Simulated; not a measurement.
# ScB2: strain energy, fitted

ScB2, P6/mmm, a = 3.143 Å, c = 3.522 Å. The structure is a COD entry; whether it is the stable form wasn't checked. The program: PBE, PAW, 420 eV, Γ-centred 15×15×12 mesh on 3 atoms, Gaussian smearing 0.10 eV; no spin polarisation. Series: equal strain along all axes, cell held, atoms fixed by symmetry; x is the strain in per cent. y is the free energy over the unstrained cell, V0 = 10.045 Å³/atom.

```
x (%) y (meV/atom)
 -4.5        124.79
 -3.0         53.12
 -1.5         12.72
  0.0          0.00
  1.5         11.72
  3.0             ?
  4.5         97.18
```

**Question.** Fit y = c2 x² + c3 x³ to the other rows, turn c2 into a modulus, and predict the missing energy.

**Answer.** Least squares on the rows shown. y = 5.4774 x² − 0.15108 x³. In eV per unit strain² c2 is 54.77; the stiffness is B for this strain (E = 9/2 B V0 ε², shape held): 2 × 54.77 × 160.2 / (9 × 10.045) = 194 GPa. At x = 3.0 the fit asked for gives 45.22 meV/atom. The run gave 44.98 meV/atom, so the fit is 0.24 meV/atom too high, within twice the rms miss on the fitted rows (0.14 meV/atom).

Run times: 7 of the runs behind this (PBE single point; inputs of 3 atoms) took 4.2 to 6.2 s of wall time each (median 4.9 s), on one thread (processor not recorded). The program was a development build.
